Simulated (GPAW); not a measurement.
# InP (F-43m) in GPAW: settings compared

Aim: see how the results for InP move with the level of theory and the settings. Levels: RPBE, revPBE, PBEsol. Tasks: relaxation of cell and atoms, single point.

Everything below comes from runs of GPAW 26.7.0. Logs are shortened: lines on timing, memory, paths and dates and some standing lists are left out, and cuts for length are marked. The log counts tension as positive stress, the text compression.

## (1) The structure

Symmetry: F-43m, No. 216, cubic system. The conventional cell has a = 5.861 Å, b = 5.861 Å, c = 5.861 Å, α = 90.00°, β = 90.00°, γ = 90.00°. In (site symmetry -43m) is surrounded by 4 P at 2.54 Å. P (site symmetry -43m) has 4 In at 2.54 Å as nearest neighbours.

## (2) Relaxation of cell and atoms, RPBE, target pressure 20 GPa, at which the enthalpy is minimised

run.py reads:

```python
from ase.filters import FrechetCellFilter
from ase.io import read, write
from ase.optimize import BFGS
from ase.units import GPa
from gpaw import GPAW, PW

atoms = read('InP.xyz')

calc = GPAW(mode=PW(600),
            xc='RPBE',
            kpts={'size': (8, 8, 8), 'gamma': True},
            occupations={'name': 'fermi-dirac', 'width': 0.05},
            nbands=18,
            convergence={'density': 1e-05, 'forces': 0.0001},
            maxiter=150,
            txt='gpaw.txt')
atoms.calc = calc
opt = BFGS(FrechetCellFilter(atoms, scalar_pressure=20 * GPa), trajectory='relax.traj', logfile='-')
done = opt.run(fmax=0.02, steps=40)
calc.write('gs.gpw')
write('result.traj', atoms)
print('Converged:', done)
print('Cell:', atoms.cell.cellpar().round(4))
print('Volume:', round(atoms.get_volume(), 4))
print(atoms.get_scaled_positions().round(5))
```

InP.xyz reads:

```xyz
2
Lattice="0.0000000000 2.9305000000 2.9305000000 2.9305000000 0.0000000000 2.9305000000 2.9305000000 2.9305000000 0.0000000000" Properties=species:S:1:pos:R:3 pbc="T T T"
In     0.0000000000      0.0000000000      0.0000000000
P      4.3957500000      4.3957500000      4.3957500000
```

Potentials or basis: the program's PAW data sets (release 1.2.1) made for this functional, pw.

Run with:

```bash
> OMP_NUM_THREADS=1 python run.py
```

gpaw.txt:

```text
__  _  _
 | _ |_)|_||  |
 |__||  | ||/\| - 26.7.0

Input parameters:
  mode=PW(ecut=600.0),
  convergence={'density': 1e-05, 'forces': 0.0001},
  kpts=MonkhorstPack(size=(8, 8, 8), gamma=True),
  maxiter=150,
  nbands=18,
  occupations=Occupations(name='fermi-dirac', width=0.05),
  xc=XC(name='RPBE')

Diagonalizing LCAO Hamiltonian
Converting LCAO to pw mode

                     P

       In

Atoms  # Å, Bohr magnetons
|   | symbol |        x |        y |        z |    initial magnetic moments |
|---|--------|----------|----------|----------|-----------------------------|
| 0 |     In | 0.000000 | 0.000000 | 0.000000 | ( 0.0000,  0.0000,  0.0000) |
| 1 |      P | 4.395750 | 4.395750 | 4.395750 | ( 0.0000,  0.0000,  0.0000) |

Unit cell  # Å
| periodic |        x |        y |        z |  lengths |    angles |
|----------|----------|----------|----------|----------|-----------|
|      yes | 0.000000 | 2.930500 | 2.930500 | 4.144353 | 60.000000 |
|      yes | 2.930500 | 0.000000 | 2.930500 | 4.144353 | 60.000000 |
|      yes | 2.930500 | 2.930500 | 0.000000 | 4.144353 | 60.000000 |

Number of symmetries: 24
Symmetry operations  # r_c * U_cc + t_c -> r_c
|    | kind |            matrix            |
|----|------|------------------------------|
|  0 |  E   |  1, 0, 0,  0, 1, 0,  0, 0, 1 |
|  1 |  σ   |  1, 0, 0,  0, 0, 1,  0, 1, 0 |
|  2 |  σ   |  1, 0,-1,  0, 1,-1,  0, 0,-1 |
|  3 |  C3  |  1, 0,-1,  0, 0,-1,  0, 1,-1 |
|  4 |  C3  |  1,-1, 0,  0,-1, 1,  0,-1, 0 |
|  5 |  σ   |  1,-1, 0,  0,-1, 0,  0,-1, 1 |
|  6 |  σ   |  0, 1, 0,  1, 0, 0,  0, 0, 1 |
|  7 |  C3  |  0, 1, 0,  0, 0, 1,  1, 0, 0 |
|  8 |  C2  |  0, 1,-1,  1, 0,-1,  0, 0,-1 |
[... 204 lines left out ...]
Gap: 0.846 eV
Transition (v -> c):
  (s=0, k=0, n=8, [0.00, 0.00, 0.00]) -> (s=0, k=0, n=9, [0.00, 0.00, 0.00])
No difference between direct/indirect transitions

Stress tensor  # eV/Ang^3
|         x |         y |         z |
|-----------|-----------|-----------|
| -0.030639 |  0.000000 | -0.000000 |
|  0.000000 | -0.030639 | -0.000000 |
| -0.000000 | -0.000000 | -0.030639 |

Forces  # eV/Ang
|        x |       y |        z |
|----------|---------|----------|
| -0.00000 | 0.00000 | -0.00000 |  # In   0
|  0.00000 | 0.00000 |  0.00000 |  # P    1

Interpolating wave functions to new cell

                    P

       In

Atoms  # Å, Bohr magnetons
|   | symbol |         x |        y |         z |    initial magnetic moments |
|---|--------|-----------|----------|-----------|-----------------------------|
| 0 |     In | -0.000000 | 0.000000 | -0.000000 | ( 0.0000,  0.0000,  0.0000) |
| 1 |      P |  4.321948 | 4.321948 |  4.321948 | ( 0.0000,  0.0000,  0.0000) |

Unit cell  # Å
[... 236 lines left out ...]
|---------|---------|---------|
| 0.00000 | 0.00000 | 0.00000 |  # In   0
| 0.00000 | 0.00000 | 0.00000 |  # P    1

Interpolating wave functions to new cell

                    P

       In

Atoms  # Å, Bohr magnetons
|   | symbol |         x |         y |         z |    initial magnetic moments |
|---|--------|-----------|-----------|-----------|-----------------------------|
| 0 |     In | -0.000000 | -0.000000 | -0.000000 | ( 0.0000,  0.0000,  0.0000) |
| 1 |      P |  4.173189 |  4.173189 |  4.173189 | ( 0.0000,  0.0000,  0.0000) |

Unit cell  # Å
| periodic |        x |         y |         z |  lengths |    angles |
|----------|----------|-----------|-----------|----------|-----------|
|      yes | 0.000000 |  2.782126 |  2.782126 | 3.934520 | 60.000000 |
|      yes | 2.782126 | -0.000000 |  2.782126 | 3.934520 | 60.000000 |
|      yes | 2.782126 |  2.782126 | -0.000000 | 3.934520 | 60.000000 |

Number of symmetries: 24
Symmetry operations  # r_c * U_cc + t_c -> r_c
|    | kind |            matrix            |
|----|------|------------------------------|
|  0 |  E   |  1, 0, 0,  0, 1, 0,  0, 0, 1 |
|  1 |  σ   |  1, 0, 0,  0, 0, 1,  0, 1, 0 |
|  2 |  σ   |  1, 0,-1,  0, 1,-1,  0, 0,-1 |
|  3 |  C3  |  1, 0,-1,  0, 0,-1,  0, 1,-1 |
|  4 |  C3  |  1,-1, 0,  0,-1, 1,  0,-1, 0 |
|  5 |  σ   |  1,-1, 0,  0,-1, 0,  0,-1, 1 |
|  6 |  σ   |  0, 1, 0,  1, 0, 0,  0, 0, 1 |
|  7 |  C3  |  0, 1, 0,  0, 0, 1,  1, 0, 0 |
|  8 |  C2  |  0, 1,-1,  1, 0,-1,  0, 0,-1 |
[... 203 lines left out ...]
Gap: 1.549 eV
Transition (v -> c):
  (s=0, k=0, n=8, [0.00, 0.00, 0.00]) -> (s=0, k=24, n=9, [0.50, 0.50, 0.00])
Direct/indirect transitions are different
Direct gap: 1.661 eV
Transition at: (s=0, k=0, n=8, [0.00, 0.00, 0.00])

Stress tensor  # eV/Ang^3
|         x |         y |         z |
|-----------|-----------|-----------|
| -0.135703 | -0.000000 |  0.000000 |
| -0.000000 | -0.135703 |  0.000000 |
|  0.000000 |  0.000000 | -0.135703 |

Forces  # eV/Ang
|        x |        y |        z |
|----------|----------|----------|
| -0.00000 | -0.00000 | -0.00000 |  # In   0
|  0.00000 |  0.00000 |  0.00000 |  # P    1

Interpolating wave functions to new cell

                    P

       In

Atoms  # Å, Bohr magnetons
|   | symbol |         x |         y |         z |    initial magnetic moments |
|---|--------|-----------|-----------|-----------|-----------------------------|
| 0 |     In | -0.000000 | -0.000000 | -0.000000 | ( 0.0000,  0.0000,  0.0000) |
| 1 |      P |  4.191910 |  4.191910 |  4.191910 | ( 0.0000,  0.0000,  0.0000) |

Unit cell  # Å
| periodic |        x |         y |         z |  lengths |    angles |
|----------|----------|-----------|-----------|----------|-----------|
|      yes | 0.000000 |  2.794607 |  2.794607 | 3.952171 | 60.000000 |
|      yes | 2.794607 | -0.000000 |  2.794607 | 3.952171 | 60.000000 |
|      yes | 2.794607 |  2.794607 | -0.000000 | 3.952171 | 60.000000 |

Number of symmetries: 24
Symmetry operations  # r_c * U_cc + t_c -> r_c
|    | kind |            matrix            |
|----|------|------------------------------|
|  0 |  E   |  1, 0, 0,  0, 1, 0,  0, 0, 1 |
|  1 |  σ   |  1, 0, 0,  0, 0, 1,  0, 1, 0 |
|  2 |  σ   |  1, 0,-1,  0, 1,-1,  0, 0,-1 |
|  3 |  C3  |  1, 0,-1,  0, 0,-1,  0, 1,-1 |
|  4 |  C3  |  1,-1, 0,  0,-1, 1,  0,-1, 0 |
|  5 |  σ   |  1,-1, 0,  0,-1, 0,  0,-1, 1 |
|  6 |  σ   |  0, 1, 0,  1, 0, 0,  0, 0, 1 |
|  7 |  C3  |  0, 1, 0,  0, 0, 1,  1, 0, 0 |
|  8 |  C2  |  0, 1,-1,  1, 0,-1,  0, 0,-1 |
[... 202 lines left out ...]
Gap: 1.582 eV
Transition (v -> c):
  (s=0, k=0, n=8, [0.00, 0.00, 0.00]) -> (s=0, k=24, n=9, [0.50, 0.50, 0.00])
Direct/indirect transitions are different
Direct gap: 1.594 eV
Transition at: (s=0, k=0, n=8, [0.00, 0.00, 0.00])

Stress tensor  # eV/Ang^3
|         x |         y |         z |
|-----------|-----------|-----------|
| -0.123962 | -0.000000 |  0.000000 |
| -0.000000 | -0.123962 |  0.000000 |
|  0.000000 |  0.000000 | -0.123962 |

Forces  # eV/Ang
|        x |        y |        z |
|----------|----------|----------|
| -0.00000 | -0.00000 | -0.00000 |  # In   0
|  0.00000 |  0.00000 | -0.00000 |  # P    1

# Writing to gs.gpw (mode='')
```

stdout:

```text
Step          Energy          fmax
BFGS:    0       -1.637383        2.370465
BFGS:    1       -1.838788        1.597983
BFGS:    2       -1.986342        0.234135
BFGS:    3       -1.989418        0.018945
Converged: True
Cell: [ 3.9522  3.9522  3.9522 60.     60.     60.    ]
Volume: 43.6508
[[0.   0.   0.  ]
 [0.75 0.75 0.75]]
```

Wall time 66 s (1 thread of Arm Neoverse V1, shared host); peak memory 0.21 GiB.

Results:

| Item | Value |
| --- | --- |
| Free energy | -7.4384 eV |
| Relaxed volume | 21.83 Å³/atom |
| Relaxed cell | a = 3.952 Å, b = 3.952 Å, c = 3.952 Å, α = 60.00°, β = 60.00°, γ = 60.00° |
| Space group after relaxing (to 0.05 Å) | F-43m (No. 216) |
| Energy change on relaxing (the enthalpy is what falls) | +241.1 meV/atom |
| Ionic steps | 4 |
| Pressure after relaxing | 19.9 GPa |
| Band gap on the k mesh | 1.58 eV, indirect (least direct gap 1.59 eV) |

The path:
| step | energy change (eV) | largest force (eV/Å) | pressure (GPa) | volume (Å³) |
| --- | --- | --- | --- | --- |
| 1 | 0.0000 | 0.0000 | 4.91 | 50.33 |
| 2 | 0.1098 | 0.0000 | 9.30 | 47.84 |
| 3 | 0.5579 | 0.0000 | 21.74 | 43.07 |
| 4 | 0.4821 | 0.0000 | 19.86 | 43.65 |

Final structure:
```
CELL_PARAMETERS angstrom
0.00000 2.79461 2.79461
2.79461 0.00000 2.79461
2.79461 2.79461 0.00000
ATOMIC_POSITIONS crystal
In 0.00000 0.00000 0.00000
P 0.75000 0.75000 0.75000
```

Caveat: the real-space grid changes only in steps as the cell moves; spin-orbit coupling is left out, which moves the levels of the heavy elements.

## (3) Relaxation of cell and atoms, revPBE

run.py, as its differences from that of step 2:

```diff
@@ -3,3 +3,2 @@
 from ase.optimize import BFGS
-from ase.units import GPa
 from gpaw import GPAW, PW
@@ -9,3 +8,3 @@
 calc = GPAW(mode=PW(600),
-            xc='RPBE',
+            xc='revPBE',
             kpts={'size': (8, 8, 8), 'gamma': True},
@@ -17,4 +16,4 @@
 atoms.calc = calc
-opt = BFGS(FrechetCellFilter(atoms, scalar_pressure=20 * GPa), trajectory='relax.traj', logfile='-')
-done = opt.run(fmax=0.02, steps=40)
+opt = BFGS(FrechetCellFilter(atoms), trajectory='relax.traj', logfile='-')
+done = opt.run(fmax=0.02, steps=60)
 calc.write('gs.gpw')
```

InP.xyz is that of step 2.

Potentials or basis: the program's PAW data sets (release 1.2.1) made for this functional, pw.

Run with:

```bash
> OMP_NUM_THREADS=1 python run.py
```

gpaw.txt:

```text
__  _  _
 | _ |_)|_||  |
 |__||  | ||/\| - 26.7.0

Input parameters:
  mode=PW(ecut=600.0),
  convergence={'density': 1e-05, 'forces': 0.0001},
  kpts=MonkhorstPack(size=(8, 8, 8), gamma=True),
  maxiter=150,
  nbands=18,
  occupations=Occupations(name='fermi-dirac', width=0.05),
  xc=XC(name='revPBE')

Diagonalizing LCAO Hamiltonian
Converting LCAO to pw mode

                     P

       In

Atoms  # Å, Bohr magnetons
|   | symbol |        x |        y |        z |    initial magnetic moments |
|---|--------|----------|----------|----------|-----------------------------|
| 0 |     In | 0.000000 | 0.000000 | 0.000000 | ( 0.0000,  0.0000,  0.0000) |
| 1 |      P | 4.395750 | 4.395750 | 4.395750 | ( 0.0000,  0.0000,  0.0000) |

Unit cell  # Å
| periodic |        x |        y |        z |  lengths |    angles |
|----------|----------|----------|----------|----------|-----------|
|      yes | 0.000000 | 2.930500 | 2.930500 | 4.144353 | 60.000000 |
|      yes | 2.930500 | 0.000000 | 2.930500 | 4.144353 | 60.000000 |
|      yes | 2.930500 | 2.930500 | 0.000000 | 4.144353 | 60.000000 |

Number of symmetries: 24
Symmetry operations  # r_c * U_cc + t_c -> r_c
|    | kind |            matrix            |
|----|------|------------------------------|
|  0 |  E   |  1, 0, 0,  0, 1, 0,  0, 0, 1 |
|  1 |  σ   |  1, 0, 0,  0, 0, 1,  0, 1, 0 |
|  2 |  σ   |  1, 0,-1,  0, 1,-1,  0, 0,-1 |
|  3 |  C3  |  1, 0,-1,  0, 0,-1,  0, 1,-1 |
|  4 |  C3  |  1,-1, 0,  0,-1, 1,  0,-1, 0 |
|  5 |  σ   |  1,-1, 0,  0,-1, 0,  0,-1, 1 |
|  6 |  σ   |  0, 1, 0,  1, 0, 0,  0, 0, 1 |
|  7 |  C3  |  0, 1, 0,  0, 0, 1,  1, 0, 0 |
|  8 |  C2  |  0, 1,-1,  1, 0,-1,  0, 0,-1 |
[... 209 lines left out ...]
Stress tensor  # eV/Ang^3
|         x |         y |         z |
|-----------|-----------|-----------|
| -0.027466 |  0.000000 |  0.000000 |
|  0.000000 | -0.027466 |  0.000000 |
|  0.000000 |  0.000000 | -0.027466 |

Forces  # eV/Ang
|        x |        y |        z |
|----------|----------|----------|
| -0.00000 | -0.00000 | -0.00000 |  # In   0
| -0.00000 |  0.00000 | -0.00000 |  # P    1

Interpolating wave functions to new cell

                     P

[... 249 lines left out ...]

                     P

       In

Atoms  # Å, Bohr magnetons
|   | symbol |        x |         y |         z |    initial magnetic moments |
|---|--------|----------|-----------|-----------|-----------------------------|
| 0 |     In | 0.000000 | -0.000000 | -0.000000 | ( 0.0000,  0.0000,  0.0000) |
| 1 |      P | 4.487757 |  4.487757 |  4.487757 | ( 0.0000,  0.0000,  0.0000) |

Unit cell  # Å
| periodic |        x |         y |        z |  lengths |    angles |
|----------|----------|-----------|----------|----------|-----------|
|      yes | 0.000000 |  2.991838 | 2.991838 | 4.231098 | 60.000000 |
|      yes | 2.991838 | -0.000000 | 2.991838 | 4.231098 | 60.000000 |
|      yes | 2.991838 |  2.991838 | 0.000000 | 4.231098 | 60.000000 |

Number of symmetries: 24
Symmetry operations  # r_c * U_cc + t_c -> r_c
|    | kind |            matrix            |
|----|------|------------------------------|
|  0 |  E   |  1, 0, 0,  0, 1, 0,  0, 0, 1 |
|  1 |  σ   |  1, 0, 0,  0, 0, 1,  0, 1, 0 |
|  2 |  σ   |  1, 0,-1,  0, 1,-1,  0, 0,-1 |
|  3 |  C3  |  1, 0,-1,  0, 0,-1,  0, 1,-1 |
|  4 |  C3  |  1,-1, 0,  0,-1, 1,  0,-1, 0 |
|  5 |  σ   |  1,-1, 0,  0,-1, 0,  0,-1, 1 |
|  6 |  σ   |  0, 1, 0,  1, 0, 0,  0, 0, 1 |
|  7 |  C3  |  0, 1, 0,  0, 0, 1,  1, 0, 0 |
|  8 |  C2  |  0, 1,-1,  1, 0,-1,  0, 0,-1 |
[... 208 lines left out ...]
Stress tensor  # eV/Ang^3
|         x |         y |         z |
|-----------|-----------|-----------|
| -0.001523 |  0.000000 | -0.000000 |
|  0.000000 | -0.001523 | -0.000000 |
| -0.000000 | -0.000000 | -0.001523 |

Forces  # eV/Ang
|       x |       y |        z |
|---------|---------|----------|
| 0.00000 | 0.00000 | -0.00000 |  # In   0
| 0.00000 | 0.00000 | -0.00000 |  # P    1

Interpolating wave functions to new cell

                     P

       In

Atoms  # Å, Bohr magnetons
|   | symbol |        x |         y |         z |    initial magnetic moments |
|---|--------|----------|-----------|-----------|-----------------------------|
| 0 |     In | 0.000000 | -0.000000 | -0.000000 | ( 0.0000,  0.0000,  0.0000) |
| 1 |      P | 4.493707 |  4.493707 |  4.493707 | ( 0.0000,  0.0000,  0.0000) |

Unit cell  # Å
| periodic |        x |        y |        z |  lengths |    angles |
|----------|----------|----------|----------|----------|-----------|
|      yes | 0.000000 | 2.995804 | 2.995804 | 4.236707 | 60.000000 |
|      yes | 2.995804 | 0.000000 | 2.995804 | 4.236707 | 60.000000 |
|      yes | 2.995804 | 2.995804 | 0.000000 | 4.236707 | 60.000000 |

Number of symmetries: 24
Symmetry operations  # r_c * U_cc + t_c -> r_c
|    | kind |            matrix            |
|----|------|------------------------------|
|  0 |  E   |  1, 0, 0,  0, 1, 0,  0, 0, 1 |
|  1 |  σ   |  1, 0, 0,  0, 0, 1,  0, 1, 0 |
|  2 |  σ   |  1, 0,-1,  0, 1,-1,  0, 0,-1 |
|  3 |  C3  |  1, 0,-1,  0, 0,-1,  0, 1,-1 |
|  4 |  C3  |  1,-1, 0,  0,-1, 1,  0,-1, 0 |
|  5 |  σ   |  1,-1, 0,  0,-1, 0,  0,-1, 1 |
|  6 |  σ   |  0, 1, 0,  1, 0, 0,  0, 0, 1 |
|  7 |  C3  |  0, 1, 0,  0, 0, 1,  1, 0, 0 |
|  8 |  C2  |  0, 1,-1,  1, 0,-1,  0, 0,-1 |
[... 206 lines left out ...]
Stress tensor  # eV/Ang^3
|         x |         y |         z |
|-----------|-----------|-----------|
| -0.000103 | -0.000000 | -0.000000 |
| -0.000000 | -0.000103 | -0.000000 |
| -0.000000 | -0.000000 | -0.000103 |

Forces  # eV/Ang
|       x |        y |        z |
|---------|----------|----------|
| 0.00000 | -0.00000 | -0.00000 |  # In   0
| 0.00000 |  0.00000 | -0.00000 |  # P    1

# Writing to gs.gpw (mode='')
```

Run time: 63 s. Hardware: 1 thread of Arm Neoverse V1, shared host; peak memory 0.22 GiB.

What came out:

```
Free energy                            : -8.0682 eV
Relaxed volume                         : 26.89 Å³/atom
Relaxed cell                           : a = 4.237 Å, b = 4.237 Å, c = 4.237 Å, α = 60.00°, β = 60.00°, γ = 60.00°
Space group after relaxing (to 0.05 Å) : F-43m (No. 216)
Energy gained by relaxing              : 22.8 meV/atom
Ionic steps                            : 4
Pressure after relaxing                : 0.0 GPa
Band gap on the k mesh                 : 0.45 eV, direct
```

Step by step:
| step | energy change (eV) | largest force (eV/Å) | pressure (GPa) | volume (Å³) |
| --- | --- | --- | --- | --- |
| 1 | 0.0000 | 0.0000 | 4.40 | 50.33 |
| 2 | -0.0183 | 0.0000 | 3.30 | 51.08 |
| 3 | -0.0453 | 0.0000 | 0.24 | 53.56 |
| 4 | -0.0455 | 0.0000 | 0.02 | 53.77 |

Final structure:
```
In P
1.0
     0.00000    2.99580    2.99580
     2.99580    0.00000    2.99580
     2.99580    2.99580    0.00000
In P
1 1
Direct
  0.00000 0.00000 0.00000
  0.75000 0.75000 0.75000
```

Levels at points of the mesh, in eV from the valence-band top:
| k point | band 6 | band 7 | band 8 | band 9 | band 10 | band 11 | band 12 | band 13 |
| --- | --- | --- | --- | --- | --- | --- | --- | --- |
| (0.00, 0.00, 0.00) | -11.07 | 0.00 | 0.00 | 0.00 | 0.45 | 4.10 | 4.10 | 4.10 |
| (0.50, 0.50, 0.00) | -8.97 | -5.44 | -2.11 | -2.11 | 1.96 | 2.34 | 8.93 | 9.18 |
| (0.50, 0.50, 0.50) | -9.55 | -5.36 | -0.88 | -0.88 | 1.42 | 4.82 | 4.82 | 7.08 |

Caveat: the real-space grid changes only in steps as the cell moves; spin-orbit coupling is left out, which moves the levels of the heavy elements. revPBE gives volumes clearly too large for solids.

## (4) Single point, PBEsol

run.py reads:

```python
from ase import Atoms
from ase.dft.bandgap import bandgap
from ase.io import write
from ase.units import GPa
from gpaw import GPAW, PW, setup_paths

setup_paths.insert(0, '.')

atoms = Atoms(['In', 'P'],
              cell=[[0.0, 2.9305, 2.9305],
                    [2.9305, 0.0, 2.9305],
                    [2.9305, 2.9305, 0.0]],
              scaled_positions=[[0.0, 0.0, 0.0],
                                [0.75, 0.75, 0.75]],
              pbc=True)

calc = GPAW(mode=PW(400),
            xc='PBEsol',
            kpts={'size': (6, 6, 6), 'gamma': True},
            occupations={'name': 'fermi-dirac', 'width': 0.05},
            nbands=18,
            maxiter=120,
            txt='gpaw.txt')
atoms.calc = calc
energy = atoms.get_potential_energy()
forces = atoms.get_forces()
stress = atoms.get_stress()
calc.write('gs.gpw')
write('result.traj', atoms)
print(f'Energy: {energy:.6f} eV')
print('Forces (eV/A):')
print(forces.round(4))
print('Stress (GPa):', (stress / GPa).round(3))
print('Fermi level:', round(calc.get_fermi_level(), 4), 'eV')
print(f'Gap: {bandgap(calc)[0]:.4f} eV, direct: {bandgap(calc, direct=True)[0]:.4f} eV')
```

Potentials or basis: PAW data sets generated in the run's folder for this functional, pw.

Run with:

```bash
> gpaw-setup -f PBEsol In P
> OMP_NUM_THREADS=1 python run.py
```

Run time: 8 s. Hardware: 1 thread of Arm Neoverse V1, shared host; peak memory 0.13 GiB.

These settings aren't checked as converged: the numbers below hold their error.

What came out:

```
Free energy            : -9.2216 eV
Pressure               : -1.8 GPa
Band gap on the k mesh : 0.60 eV, direct
```

Caveat: the cutoff is short for stress and forces, so pressures can be off by a GPa or more; spin-orbit coupling is left out, which moves the levels of the heavy elements.
